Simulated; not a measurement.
The system is LaNiC2.

```
CELL_PARAMETERS angstrom
3.99680 0.00000 0.00000
0.00000 2.26940 3.05973
0.00000 -2.26940 3.05973
ATOMIC_POSITIONS crystal
La 0.00000 0.00054 0.00054
Ni 0.50000 0.61158 0.61158
C 0.50000 0.15180 0.45108
C 0.50000 0.45108 0.15180
```

The cell is a database's computed one.

```yaml
Program: an electronic-structure code
Task: relaxation of cell and atoms
Functional: PBEsol
Potentials_or_basis: built-in PAW
Cutoff: "420 eV (not typed: the program's choice for these potentials)"
k_mesh: 7 × 7 × 7
Occupations: fermi-dirac, width 0.05 eV
Spin: collinear spin, ferromagnetic start
Starting_moments: "[0.0, 1.0, 0.0, 0.0] μB"
```

At the start: volume 13.88 Å³/atom.

**Question.** How do energy, volume and symmetry change on relaxing?

**Answer.** It ends after 8 steps and the volume is 13.48 Å³/atom (-2.9 %); space group Amm2 (No. 38, to 0.05 Å); moment 0.00 μB per cell.

Step by step:
```csv
step,energy change (eV),largest force (eV/Å),volume (Å³)
1,0.0000,0.2354,55.51
2,-0.0207,0.1620,54.21
3,-0.0216,0.1524,53.90
4,-0.0234,0.0399,53.89
5,-0.0238,0.0029,53.93
6,-0.0219,0.0029,53.93
7,-0.0220,0.0092,53.91
8,-0.0219,0.0092,53.91
```

Final structure:
```xyz
4
Lattice="3.9460 0.0000 0.0000 0.0000 2.2639 3.0175 0.0000 -2.2639 3.0175" Properties=species:S:1:pos:R:3 pbc="T T T"
La    0.0000    0.0000    0.0057
Ni    1.9730    0.0000    3.6899
C     1.9730   -0.6826    1.8185
C     1.9730    0.6826    1.8185
```

Caveat: the plane-wave basis is chosen anew once the cell has moved, so the energies of steps on either side of that aren't comparable; the PAW data sets come from PBE, with cores solved anew for the run's functional, which leaves a small shift of forces and pressure; the starting moments weren't kept.

Timing: the PBEsol cell relaxation behind this (4 atoms in its input) needed 2.6 min (wall time) on 2 threads of Arm Neoverse V1, with a peak memory of 0.51 GiB. The command was `dft run input.yaml --threads 2 --pin off --max-ram 5632MiB --backend cpu --events-out ev --progress --plain --runs-dir out`. The host was shared, so the time is rough. The program was a development build.
